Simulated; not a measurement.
This run on CaGe2Pd2 needs a look.

The input input.yaml:

```yaml
crystal:
  lattice:
    - [-2.1545804327, 2.1545804327, 5.0560525547]
    - [2.1545804327, -2.1545804327, 5.0560525547]
    - [2.1545804327, 2.1545804327, -5.0560525547]
  atoms:
    - { symbol: Pd, position: [0.25, 0.75, 0.5] }
    - { symbol: Pd, position: [0.75, 0.25, 0.5] }
    - { symbol: Ge, position: [0.6237858, 0.6237858, 0.0] }
    - { symbol: Ge, position: [0.3762142, 0.3762142, 0.0] }
    - { symbol: Ca, position: [0.0, 0.0, 0.0] }
hamiltonian:
  xc: pbesol
  pseudopotentials: { kind: paw }
kpoints:
  mp_grid: { grid: [9, 9, 9] }
  band_path:
    path:
      - [[0.0, 0.0, 0.0], [0.5, -0.5, 0.0], [0.5, -0.5, 0.0907971607], [0.2953985804, -0.2953985804, 0.2953985804], [0.0, 0.0, 0.0], [0.5, 0.5, -0.5], [0.7046014196, 0.2953985804, -0.2953985804], [0.5, 0.0, 0.0], [0.75, -0.25, -0.25], [0.9092028393, 0.0907971607, -0.5], [0.5, 0.5, -0.5]]
      - [[0.5, -0.5, 0.0], [0.75, -0.25, -0.25]]
    npoints: 14
scf:
  occupations: { method: fermi_dirac, width: 0.05 }
  n_extra_bands: 12
  mixing: { algorithm: anderson, beta: 0.95, ndim: 1, preconditioner: none }
  max_iter: 50
output:
  forces: true
  stress: true
  eigenvalues: true
  fatbands: false
```

Potentials or basis: built-in PAW.

Run with:

```bash
$ dft run input.yaml --threads 2 --pin off --max-ram 5632MiB --backend cpu --events-out ev --progress --plain --runs-dir out
```

Output:

```text
Warning: RAYON_NUM_THREADS=2 ignored (pool sized by the plan → 2); use --threads N
scf.n_extra_bands = 12 over 37 filled bands (N_el = 74.0): the run solves 49 bands
Engine: dft, aarch64-unknown-linux-gnu
Pseudopotentials: kind: paw
Pseudopotential: Pd, paw, valence charge 18, recommended cutoff 420 eV (normal), Pd.paw
Pseudopotential: Ge, paw, valence charge 14, recommended cutoff 420 eV (normal), Ge.paw
Pseudopotential: Ca, paw, valence charge 10, recommended cutoff 420 eV (normal), Ca.paw
Functional definition: PBEsol
  exchange = pbesol_x
  correlation = pbesol_c
Crystal: 5 atoms, lattice volume = 93.885 Å³
Basis set: ecut = 420 eV, 1825 PW (Γ), exchange–correlation on 80×80×80 points (8 copies of the dense FFT grid, shifted against one another)
Bands: 49, of which v1, the nominal top of the filled ones, is band 37 counted from 1 (36 counted from 0)
Symmetry: 16 space group operations
Space group: I4/mmm (ITA 139), of the structure as read, at distance tolerance 4.5e-5 Å
k-points: 75 of 729
Non-local potential: Pd, projectors of the file, l = 0: 2, l = 1: 2, l = 2: 2, l = 3: 1
Non-local potential: Ge, projectors of the file, l = 0: 2, l = 1: 2, l = 2: 3, l = 3: 1
Non-local potential: Ca, projectors of the file, l = 0: 3, l = 1: 2, l = 2: 2
PAW form: soft (Blöchl's): semilocal exchange-correlation on the pseudo side does not see the compensation charge
PAW frozen core: Pd, regenerated for the run's functional, and the local potential with it (the file was generated under x = pbe(κ = 0.804, μ = 0.2195149727645171), c = pbe(β = 0.06672455060314922))
PAW frozen core: Ge, regenerated for the run's functional, and the local potential with it (the file was generated under x = pbe(κ = 0.804, μ = 0.2195149727645171), c = pbe(β = 0.06672455060314922))
PAW frozen core: Ca, regenerated for the run's functional, and the local potential with it (the file was generated under x = pbe(κ = 0.804, μ = 0.2195149727645171), c = pbe(β = 0.06672455060314922))
PAW one-centre angular grid: Pd, 590 points (default); XC on 64 Gauss nodes
PAW one-centre angular grid: Ge, 590 points (default); XC on 64 Gauss nodes
PAW one-centre angular grid: Ca, 110 points (default); XC on 64 Gauss nodes
Initial density: superposition of atomic densities (neutral atoms: chi_scale 0, normalization atom), corrected by the library's trained network
Initial wavefunctions: pseudopotential atomic-orbital guess
Functional: x = pbesol(κ = 0.804, μ = 0.12345679012345678), c = pbesol(β = 0.046)
SCF iter   1: F=—  HF=-24117.760884 eV  |F-HF|=—  |Δ(HF+E_count)|=         —  Δρ=6.22e-3  dr2=3.78e-2  ethr=1.77e-3  ⟨swp⟩=6.5  Hψ=15054  notcnv=0  defer=90
SCF iter   2: F=—  HF=-24117.834298 eV  |F-HF|=—  |Δ(HF+E_count)|=   7.34e-2  Δρ=1.82e-2  dr2=4.58e-1  ethr=5.11e-5  ⟨swp⟩=2.5  Hψ=7856  notcnv=0  defer=202
SCF iter   3: F=—  HF=-24119.249522 eV  |F-HF|=—  |Δ(HF+E_count)|=    1.42e0  Δρ=8.08e-2  dr2=1.05e1  ethr=5.11e-5  ⟨swp⟩=4.2  Hψ=9556  notcnv=0  defer=202
SCF iter   4: F=—  HF=-24144.206693 eV  |F-HF|=—  |Δ(HF+E_count)|=    2.50e1  Δρ=2.53e-1  dr2=9.81e1  ethr=5.11e-5  ⟨swp⟩=5.6  Hψ=13143  notcnv=0  defer=338
SCF iter   5: F=—  HF=-24453.001072 eV  |F-HF|=—  |Δ(HF+E_count)|=    3.09e2  Δρ=9.27e-1  dr2=2.03e3  ethr=5.11e-5  ⟨swp⟩=14.7  Hψ=28825  notcnv=0  defer=303
SCF iter   6: F=—  HF=-28167.510887 eV  |F-HF|=—  |Δ(HF+E_count)|=    3.71e3  Δρ=3.07e0  dr2=1.45e4  ethr=5.11e-5  ⟨swp⟩=45.3  Hψ=142038  notcnv=61  defer=751
SCF iter   7: F=—  HF=-42896.984360 eV  |F-HF|=—  |Δ(HF+E_count)|=    1.47e4  Δρ=4.92e0  dr2=3.20e4  ethr=5.11e-5  ⟨swp⟩=45.9  Hψ=150121  notcnv=128  defer=795
```

Q: Diagnose the run.

A: The calculation hadn't finished when its time ran out. The input holds a flaw that was put in on purpose: mixing far too strong (scf.mixing = algorithm anderson, beta 0.95, ndim 1, preconditioner none).

A sound run on the same cell differs in these lines of the main input:
```diff
@@ -25,2 +24,0 @@
-  mixing: { algorithm: anderson, beta: 0.95, ndim: 1, preconditioner: none }
-  max_iter: 50
@@ -31 +29 @@
-  fatbands: false
+  fatbands: true
```

Of two timed runs behind this (inputs of 5 atoms; 1 unconverged or failed), the shorter lasted 28 s of wall time and the longer 56 s, on 2 threads of Arm Neoverse V1. The hosts were shared with other jobs. The program was a development build.
